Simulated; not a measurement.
Input and command of a calculation (plane waves; scalar-relativistic PAW potentials unless the input names others):

```yaml
crystal:
  lattice:
    - [3.63966418, 0.0, 0.0]
    - [-1.81983209, 3.1520416411, 0.0]
    - [0.0, 0.0, 6.05556247]
  atoms:
    - { symbol: Hf, position: [0.0, 0.0, 0.0] }
    - { symbol: S, position: [0.6053777666, 0.2884667445, 0.7804657926] }
    - { symbol: S, position: [0.3333333333, 0.6666666667, 0.23604795] }
basis:
  ecutwfc: 420
  xc_grid: 2
kpoints:
  mp_grid: { grid: [12, 12, 6] }
hamiltonian:
  xc: pbe
  dispersion: d3bj
scf:
  occupations: { method: gaussian, width: 0.05 }
output:
  forces: true
  eigenvalues: true
  stress: true
```

```bash
dft run input.yaml --threads 1 --pin off --max-ram 2560MiB --backend cpu --events-out ev --progress --plain --runs-dir out
```

Abridged log:
```
Pseudopotentials: kind: paw
Pseudopotential: Hf, paw, valence charge 26, recommended cutoff 420 eV (normal)
Pseudopotential: S, paw, valence charge 6, recommended cutoff 420 eV (normal)
Functional definition: PBE
Crystal: 3 atoms, lattice volume = 69.472 Å³
Basis set: ecut = 420 eV, 1317 PW (Γ), exchange–correlation on 50×50×90 points (8 copies of the dense FFT grid, shifted against one another)
Bands: 23, of which v1, the nominal top of the filled ones, is band 19 counted from 1 (18 counted from 0)
Symmetry: 1 space group operations
Space group: P1 (ITA 1), of the structure as read, at distance tolerance 4.1e-5 Å
k-points: 436 of 864 (time reversal used)
Initial density: superposition of atomic densities (neutral atoms: chi_scale 0, normalization atom), corrected by the library's trained network
Initial wavefunctions: pseudopotential atomic-orbital guess
Functional: x = pbe(κ = 0.804, μ = 0.21951497), c = pbe(β = 0.06672455)
SCF iter   1: F=—  HF=-17530.905746 eV  |F-HF|=—  |Δ(HF+E_count)|=         —  Δρ=1.72e-3  dr2=1.23e-3  ethr=1.77e-3  ⟨swp⟩=5.9  Hψ=42965  notcnv=0
SCF iter   2: F=—  HF=-17530.904577 eV  |F-HF|=—  |Δ(HF+E_count)|=   1.17e-3  Δρ=9.88e-4  dr2=4.19e-4  ethr=3.23e-6  ⟨swp⟩=2.4  Hψ=21586  notcnv=0
SCF iter   3: F=—  HF=-17530.904897 eV  |F-HF|=—  |Δ(HF+E_count)|=   3.19e-4  Δρ=1.84e-4  dr2=5.91e-5  ethr=1.10e-6  ⟨swp⟩=2.4  Hψ=15614  notcnv=0
SCF iter   4: F=—  HF=-17530.904880 eV  |F-HF|=—  |Δ(HF+E_count)|=   1.70e-5  Δρ=9.32e-5  dr2=1.29e-5  ethr=1.55e-7  ⟨swp⟩=2.1  Hψ=15976  notcnv=0
SCF iter   5: F=—  HF=-17530.904888 eV  |F-HF|=—  |Δ(HF+E_count)|=   8.10e-6  Δρ=4.57e-5  dr2=2.38e-6  ethr=3.40e-8  ⟨swp⟩=2.0  Hψ=16379  notcnv=0
SCF iter   6: F=—  HF=-17530.904887 eV  |F-HF|=—  |Δ(HF+E_count)|=   1.06e-6  Δρ=2.02e-5  dr2=3.69e-7  ethr=6.26e-9  ⟨swp⟩=2.0  Hψ=18181  notcnv=0
SCF iter   7: F=-17530.904887 eV  HF=-17530.904887 eV  |F-HF|=5.33e-8  |Δ(HF+E_count)|=   5.18e-7  Δρ=5.10e-6  dr2=2.55e-8  ethr=2.63e-10  ⟨swp⟩=6.0  Hψ=44428  notcnv=0
SCF 1 converged in 7 iterations: F = -17530.904887 eV  dr2 = 2.55e-8
SCF converged after 7 iterations
Free energy (F): -17530.904887 eV
Harris-Foulkes:  -17530.904887 eV  (|F-HF|=5.33e-8)
Internal energy: -17530.904887 eV  (E = F + TS)
E sigma→0 (E₀):  -17530.904887 eV
Fermi energy:    8.992879 eV
  E_disp       = -0.945938  (pairwise vdW)
--- Forces (eV/Å), atoms counted from 1 ---
  atom   1  Hf    -0.89712176    -0.56652657     1.27082160
  atom   2  S      1.35227006     1.00827064    -1.73952593
  atom   3  S     -0.45516701    -0.44175675     0.46875810
--- Stress (GPa, compression-positive) ---
        4.876719       2.329367      -5.606572
        2.329367       0.721033      -4.496359
       -5.606572      -4.496360       5.203665
  P = ⅓ Tr σ = 3.6005 GPa (36.005 kbar)
```

Apart from outputs and empty bands, the input differs from a reference run on usual settings in basis.xc_grid: not typed → 2. The reference, at the same geometry (not necessarily relaxed), gave pressure 3.60 GPa, largest force 2.423 eV/Å, gap on the mesh 1.14 eV. This run converged in 7 SCF iterations (reference: 7) with an energy at zero smearing within 0.01 meV/atom of the reference's, pressure 3.60 GPa, largest force 2.423 eV/Å, gap on the mesh 1.14 eV.

The run took 63 s on 1 thread of AMD EPYC 7R43 64-Core Processor (Zen 3), with other jobs on the host, peak memory 0.88 GiB.